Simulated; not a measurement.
Density of states of a AlP cell (a random packing after short dynamics, relaxed), per eV and atom, broadened by Gaussian smearing of width 0.1 eV and averaged over bins of 0.3 eV, from 8 eV under the Fermi level at most up to where the solved bands end.

These are results of an electronic-structure code, DFT PBE, scalar-relativistic, plane waves, PAW, not measurements.

Plane waves to 420 eV, a k mesh through Γ of 5×5×5 on the computed 18-atom cell and Gaussian smearing (0.10 eV); no spin polarisation.

```xyz
18
Lattice="7.5490 0.3236 -0.5812 0.3468 6.9883 0.2702 -0.6054 0.2774 7.4688" Properties=species:S:1:pos:R:3 pbc="T T T"
Al    3.6179    6.5679    3.9329
Al    4.6849    3.6185    3.8033
Al    7.0450    5.3391    2.6648
Al    0.7939    1.8445    2.9661
Al    6.2937    1.7219    5.8473
Al    6.7607    4.8384    6.2332
Al    2.9506    1.7013    0.6475
Al    3.6263    4.2684    0.2995
Al    4.2564    0.5191    6.8420
P     7.0688    3.3463    4.0387
P     4.3439    5.1869    5.7843
P     0.5589    2.3192    0.6069
P     0.4190    6.4905    6.0473
P     7.4944    6.1467    0.5196
P     2.1179    6.2179    0.5262
P     4.7163    5.4050    2.2110
P     1.1891    6.5308    4.0095
P     3.1973    1.8882    3.1267
```

```
E − E_F (eV) total P 3p Al 3p Al 3s P 3s
       -7.30  0.095  0.053  0.009  0.029  0.003
       -7.00  0.372  0.206  0.038  0.111  0.015
       -6.70  0.364  0.197  0.042  0.104  0.019
       -6.40  0.391  0.204  0.053  0.109  0.022
       -6.10  0.404  0.214  0.056  0.103  0.026
       -5.80  0.384  0.208  0.058  0.088  0.027
       -5.50  0.329  0.183  0.057  0.063  0.022
       -5.20  0.417  0.234  0.083  0.069  0.027
       -4.90  0.346  0.199  0.074  0.048  0.023
       -4.60  0.430  0.254  0.096  0.050  0.026
       -4.30  0.469  0.281  0.112  0.048  0.022
       -4.00  0.497  0.306  0.124  0.041  0.021
       -3.70  0.490  0.303  0.124  0.039  0.019
       -3.40  0.537  0.334  0.139  0.039  0.019
       -3.10  0.569  0.363  0.144  0.037  0.018
       -2.80  0.604  0.396  0.148  0.034  0.018
       -2.50  0.666  0.447  0.157  0.035  0.017
       -2.20  0.572  0.389  0.130  0.031  0.013
       -1.90  0.493  0.334  0.111  0.026  0.013
       -1.60  0.486  0.333  0.102  0.023  0.018
       -1.30  0.314  0.222  0.057  0.015  0.013
       -1.00  0.288  0.143  0.093  0.036  0.009
       -0.70  0.131  0.056  0.047  0.019  0.005
       -0.40  0.249  0.085  0.103  0.037  0.014
       -0.10  0.114  0.039  0.046  0.019  0.006
        0.20  0.089  0.019  0.032  0.025  0.008
        0.50  0.308  0.075  0.118  0.061  0.031
        0.80  0.391  0.096  0.149  0.076  0.038
        1.10  0.477  0.109  0.193  0.082  0.047
        1.40  0.483  0.117  0.185  0.083  0.044
```

The columns after the total are the largest Löwdin projections on the valence shells of the potentials, so they needn't add up, and the weight of a shell that a potential lacks goes to other orbitals. The cell has a gap on the mesh of 0.05 eV.

The gap is read on a mesh, which can miss the band edges, so it can be too wide.

Cost: 2 runs of about 14 core-minutes in all (earlier runs that led there not counted), on AMD EPYC (Zen 3) (shared hosts).